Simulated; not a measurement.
Theory: DFT PBE, scalar-relativistic, plane waves, PAW. Settings: cutoff 420 eV, Γ-centred meshes spaced at most about 0.3 Å⁻¹ (2π included), Gaussian smearing. No spin polarisation.

Each guess is relaxed in cell and atoms at zero pressure, on a coarse mesh first where it starts far from rest and then on a converged one. The steps can't lower the symmetry of the start, but it can rise. Energies are static (0 K, no zero-point motion).

Two unrelaxed guesses for BaMgF₄:

Guess 1.

```
CELL_PARAMETERS angstrom
3.63117 0.00000 0.00000
-1.81559 3.14469 0.00000
0.00000 0.00000 7.19146
ATOMIC_POSITIONS crystal
Ba 0.00000 0.00000 0.50000
Mg 0.00000 0.00000 0.00000
F 0.33333 0.66667 0.75316
F 0.33333 0.66667 0.24684
F 0.66667 0.33333 0.75316
F 0.66667 0.33333 0.24684
```

Guess 2.

```
CELL_PARAMETERS angstrom
4.05900 0.00000 0.00000
0.00000 4.05900 0.00000
0.00000 0.00000 6.54949
ATOMIC_POSITIONS crystal
Ba 0.50000 0.50000 0.50000
Mg 0.00000 0.00000 0.00000
F 0.00000 0.00000 0.68700
F 0.50000 0.00000 0.00000
F 0.00000 0.50000 0.00000
F 0.00000 0.00000 0.31300
```

**Question.** Where do they end, and which end is lower?

**Answer.** Guess 2 ends lower, by 0.77 eV/atom. Guess 1: P6/mmm at 13.7 Å³/atom → P6/mmm at 13.8 Å³/atom; Guess 2: P4/mmm at 18.0 Å³/atom → P4/mmm at 15.7 Å³/atom. Counting F atoms around Ba and Mg (those within 1.25 times the shortest such distance or 1.15 times the sum of covalent radii; the shortest distance is added where it is long for a bond), the end of guess 1 has Ba 12, Mg 12 from 2.7 Å and the end of guess 2 has Ba 8, Mg 6. End of guess 1. Conventional cell: a = 3.954 Å, c = 6.107 Å. Ba has 12 F at 2.83 Å and 2 Mg at 3.05 Å; around Mg lie 12 F at 2.67 Å and 2 Ba at 3.05 Å; F has 3 F at 2.28 Å, 3 Mg at 2.67 Å, 1 F at 2.75 Å and 3 Ba at 2.83 Å. End of guess 2. Conventional cell: a = 3.846 Å, c = 6.358 Å. Around Ba lie 8 F at 2.96 Å; Mg has 6 F at 1.92–2.02 Å; F on a site of symmetry 4mm is surrounded by 1 Mg at 2.02 Å, 1 F at 2.32 Å, 4 F at 2.79 Å and 4 Ba at 2.96 Å; 1 more site not described.

Ends held by symmetry can be saddle points. Neither end is the lowest form computed: that has space group Cmc2_1 (No. 36), is reached from a measured cell (COD) and lies 259 meV/atom below the better end. Some candidate types were left out of the draw beforehand, so a known form may be missing.
